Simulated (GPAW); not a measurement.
Runs of GPAW 26.7.0 on GaSb. It takes space group F-43m (No. 216, cubic). Conventional cell: a = 6.118 Å, b = 6.118 Å, c = 6.118 Å, α = 90.00°, β = 90.00°, γ = 90.00°. Around Sb (site symmetry -43m) lie 4 Ga at 2.65 Å. Around Ga (site symmetry -43m) lie 4 Sb at 2.65 Å. 

| task | level | potentials or basis | cell | k mesh | cutoff (eV) | smearing | optimizer | fmax | max steps | convergence | eigensolver | mesh quality | gap on the mesh (eV) | pressure (GPa) | relaxed volume (Å³/atom) |
| --- | --- | --- | --- | --- | --- | --- | --- | --- | --- | --- | --- | --- | --- | --- | --- |
| relaxation of cell and atoms | RPBE+D4 | the program's PAW data sets (release 1.2.1) made for this functional, pw | relaxed | 8 × 8 × 8 | 600 | fermi-dirac 0.05 eV | BFGS | 0.02 eV/Å | 100 | density=1e-05 forces=0.0001 | - | not flagged | 0.33 | 0.0 | 28.07 |
| relaxation of cell and atoms | PBEsol+D4 | PAW data sets generated in the run's folder for this functional, pw | relaxed | 8 × 8 × 8 | 600 | fermi-dirac 0.05 eV | BFGS | 0.02 eV/Å | 40 | density=1e-05 forces=0.0001 | - | not flagged | 0.24 | 0.1 | (b) |
| relaxation of cell and atoms | RPBE+D3(BJ) | the program's PAW data sets (release 1.2.1) made for this functional, pw | relaxed | 8 × 8 × 8 | 600 | fermi-dirac 0.05 eV | BFGS | 0.02 eV/Å | 40 | density=1e-05 forces=0.0001 | - | not flagged | 0.76 | -0.1 | (a) |
| relaxation of cell and atoms | BLYP+D3(BJ) | PAW data sets generated in the run's folder for this functional, pw | relaxed | 8 × 8 × 8 | 600 | fermi-dirac 0.05 eV | BFGS | 0.02 eV/Å | 40 | density=1e-05 forces=0.0001 | davidson | not flagged | none | 0.0 | 28.74 |
| electron localisation function | PBEsol | PAW data sets generated in the run's folder for this functional, pw | as given | 4 × 4 × 4 | 510 | fermi-dirac 0.01 eV | - | - | - | - | - | coarse | 0.03 | 0.0 | - |
| relaxation of cell and atoms | BLYP+D4 | PAW data sets generated in the run's folder for this functional, pw | relaxed | 8 × 8 × 8 | 600 | fermi-dirac 0.05 eV | FIRE | 0.02 eV/Å | 100 | density=1e-05 forces=0.0001 | davidson | not flagged | none | 0.1 | 28.73 |
| relaxation of cell and atoms | revPBE+D4 | the program's PAW data sets (release 1.2.1) made for this functional, pw | relaxed | 8 × 8 × 8 | 600 | fermi-dirac 0.05 eV | FIRE | 0.05 eV/Å | 60 | density=1e-05 forces=0.0001 | - | not flagged | 0.22 | -0.2 | 28.38 |
| single point | PBE | GPAW PAW data sets (gpaw-data 1.2.1), pw | as given | 8 × 8 × 8 | 600 | gaussian 0.05 eV | - | - | - | - | - | not flagged | (c) | 2.3 | - |

Alike in all rows: no spin polarisation.

**Question.** Estimate the missing entries.

**Answer.** (a) 25.80; (b) 27.83; (c) 0.09.

Caveats: some runs use coarse meshes; the real-space grid changes only in steps as the cell moves (some runs); spin-orbit coupling is left out, which moves the levels of the heavy elements (some runs); pairwise dispersion overbinds metals, which lowers pressure and volume (some runs); this crystal is a semiconductor, whose small gap the functional closes, so the metal is an error of the method (some runs); the cutoff is short for stress and forces, so pressures can be off by a GPa or more (some runs).

A k mesh can miss the band edges, and the runs leave out spin-orbit coupling on Ga, Sb.

A gap of «none» marks a metal or a gap under the smearing width.

Time and hardware: 8 timed runs behind this (inputs of 2 atoms) took 9.5 s to 1.8 min of wall time each (median 74 s), on one thread of Arm Neoverse V1. For example: PBE single point, 16 s; BLYP+D3(BJ) cell relaxation, 43 s; RPBE+D3(BJ) cell relaxation, 66 s; PBEsol+D4 cell relaxation, 87 s; BLYP+D4 cell relaxation, 99 s; revPBE+D4 cell relaxation, 1.8 min. The times give a sense of scale, and aren't a controlled comparison. The hosts were shared with other jobs.
